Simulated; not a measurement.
**Calculated with an electronic-structure code: K$_{4}$HgP$_{2}$, settings compared**

Input:

```yaml
crystal:
  lattice:
    - [2.811342, 4.869387, 0.0]
    - [-2.811342, 4.869387, 0.0]
    - [0.0, -3.246255, 8.915717]
  atoms:
    - { symbol: K, position: [0.3891, 0.3891, 0.1673] }
    - { symbol: K, position: [0.6109, 0.6109, 0.8327] }
    - { symbol: Hg, position: [0.0, 0.0, 0.0] }
    - { symbol: P, position: [0.0883, 0.0883, 0.2649] }
    - { symbol: P, position: [0.9117, 0.9117, 0.7351] }
    - { symbol: K, position: [0.208, 0.208, 0.624] }
    - { symbol: K, position: [0.792, 0.792, 0.376] }
  symmetry: { tolerance: 0.0003 }
kpoints:
  mp_grid: { grid: [4, 4, 4], shift: [0, 0, 0] }
magnetization:
  spin_polarized: false
scf:
  occupations: { method: gaussian, width: 0.0804 }
hamiltonian:
  pseudopotentials: { kind: paw }
  xc: pbesol
basis:
  ecutwfc: 420
output:
  forces: true
  stress: true
  eigenvalues: true
```

The command:

```bash
dft run input.yaml --threads 1 --pin off --max-ram 2560MiB --backend cpu --events-out ev --progress --plain --runs-dir out
```

Origin of the cell: a database entry, scaled a little.

Output of this run (shortened):

```
SCF iter   1: F=—  HF=-21214.846469 eV  Δρ=3.31e-3  dr2=6.30e-2
SCF iter   2: F=—  HF=-21214.830337 eV  Δρ=1.17e-3  dr2=5.40e-3  defer=3
SCF iter   3: F=—  HF=-21214.829456 eV  Δρ=3.70e-4  dr2=5.48e-4  defer=1
SCF iter   4: F=—  HF=-21214.829554 eV  Δρ=1.40e-4  dr2=1.57e-4  defer=1
SCF iter   5: F=—  HF=-21214.829579 eV  Δρ=5.21e-5  dr2=2.09e-5  defer=1
SCF iter   6: F=—  HF=-21214.829627 eV  Δρ=2.68e-5  dr2=2.79e-6  defer=1
SCF iter   7: F=—  HF=-21214.829630 eV  Δρ=1.06e-5  dr2=5.16e-7  defer=1
SCF iter   8: F=-21214.829631 eV  HF=-21214.829631 eV  Δρ=2.71e-6  dr2=2.47e-8
SCF 1 converged in 8 iterations: F = -21214.829631 eV  dr2 = 2.47e-8
SCF converged after 8 iterations
Free energy (F): -21214.829631 eV
Harris-Foulkes:  -21214.829631 eV  (|F-HF|=3.64e-8)
Internal energy: -21214.829631 eV  (E = F + TS)
E sigma→0 (E₀):  -21214.829631 eV
Fermi energy:    4.818562 eV
--- Per-component energies (eV) ---
  E_band       = -1020.625411
  E_kinetic    = 1757.510840
  E_local      = -7109.066985  (includes V_loc(G=0)·N_el)
  E_nonlocal   = 196.274877
  E_hartree    = 2873.318960
  E_xc         = -874.387508
  E_vxc        = -1037.149882  (∫ρ·V_xc dr)
  E_paw        = -13954.754312  (= ΣΔE_a)
  E_vpaw       = -574.830016  (= ΣTr[D̂ρ^β])
  E_aug_tail   = 0.000880  (compensation charges beyond the density's cutoff)
  E_ewald      = -4104.578767
  E_core_change = 0.852384  (= ΣΔE_core)
  E_smearing   = -0.000000  (= −TS)
  Σ components = -21214.829631   (vs F -21214.829631, Δ=0.00e0)
--- Forces (eV/Å), atoms counted from 1 ---
  atom   1  K     -0.000000     0.000000     0.032997
  atom   2  K      0.000000    -0.000000    -0.032997
  atom   3  Hg     0.000000    -0.000000     0.000000
  atom   4  P      0.000000     0.000000     0.212297
  atom   5  P      0.000000    -0.000000    -0.212297
  atom   6  K     -0.000000    -0.000000    -0.028049
  atom   7  K     -0.000000     0.000000     0.028049
  max |Σ_I F_I| component: 9.25e-18 eV/Å
--- Stress (GPa, compression-positive) ---
       -0.123296      -0.000000       0.000000
       -0.000000      -0.123296       0.000000
       -0.000000       0.000000       0.638747
  P = ⅓ Tr σ = 0.1307 GPa (1.307 kbar)
```

The same input was run again with these changes:

1. `basis.xc_grid` default → 1
2. `scf.occupations.width` 0.0804 → 0.001; `scf.lower_state_search` default → "off"
3. `accuracy` default → medium; `crystal.symmetry` { tolerance: 0.0003 } → { detect: false }
4. `basis.ecutwfc` 420 → "36.7 Ry"; `scf.algorithm` default → direct_min; `scf.convergence.dr2_threshold` default → 1.0e-08

| run | end | SCF iterations | P (GPa) | max force component (eV/Å) | moment (μB) | ΔE(σ→0) (meV/atom) |
| --- | --- | --- | --- | --- | --- | --- |
| base | converged | 8 | 0.13 | 0.212 | – | 0 |
| 1 | converged | 8 | 0.13 | 0.212 | – | 0.00 |
| 2 | converged | 8 | 0.13 | 0.212 | – | 0.00 |
| 3 | converged | 8 | 0.13 | 0.212 | – | 0.00 |
| 4 | converged | 9 | 0.13 | 0.212 | – | -0.32 |

Energies are compared only where functional, datasets, charge and starting cell are the same.

Caveats of the base run: no spin-orbit coupling, though heavy elements are present.

The base run took 3.8 s on 1 thread of Intel(R) Xeon(R) 6975P-C (Granite Rapids) (shared host), peak memory 0.52 GiB, from the program's own first density.
